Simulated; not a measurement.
## Energy landscape near a K structure

Method: DFT PBE, scalar-relativistic, plane waves, PAW.

Cutoff 420 eV; k points 10×10×6 on the computed 2-atom cell (Γ-centred); Gaussian smearing, width 0.10 eV; no spin polarisation.

Reference cell:

```
K
1.0
     4.76240    0.00000    0.00000
    -2.38120    4.12436    0.00000
     0.00000    0.00000    7.82997
K
2
Cartesian
  0.0000 2.7496 1.9575
  2.3812 1.3748 5.8725
```

Each variant moves atoms of this cell by the vectors given, if any (Å), and then applies a symmetric strain (tensor components, Cartesian axes). The reference cell isn't relaxed at this level. Energies are per atom at zero smearing, counted from the lowest variant. Pressure is positive in compression.

1. strain (xx yy zz yz xz xy, %) 0.35 0.13 0.71 -3.00 -0.08 -0.36; moves: K1 (0.042, -0.003, -0.091); K2 (-0.042, 0.003, 0.091)
2. strain (xx yy zz yz xz xy, %) -1.73 3.31 8.07 6.00 3.46 4.36; moves: K1 (0.217, -0.125, 0.000); K2 (-0.217, 0.125, 0.000)
3. strain (xx yy zz yz xz xy, %) -1.25 -6.59 0.06 0.00 0.00 0.00; moves: K1 (0.000, 0.100, 0.000); K2 (0.000, -0.100, 0.000)

```csv
variant,ΔE (meV/atom),P (GPa),largest force (eV/Å),gap on mesh (eV),space group
1,0.0,-0.14,0.06,0,P-1
2,?,?,?,?,?
3,0.5,0.17,0.02,0,Cmcm
```

Task: Give the withheld rows.

Result:
| variant | ΔE (meV/atom) | P (GPa) | largest force (eV/Å) | gap on mesh (eV) | space group |
| --- | --- | --- | --- | --- | --- |
| 2 | 21.1 | -0.32 | 0.03 | 0 | C2/c |

This form isn't the element's structure at ambient conditions.

Time and hardware: 3 timed runs behind this (PBE single point; inputs of 2 atoms) took 19 to 65 s of wall time each, on one thread (processor not recorded). Launch command: `dft run input.yaml --threads 1 --pin off --max-ram 1331MiB --backend cpu --events-out ev --progress --plain --runs-dir out`. The program was a development build.
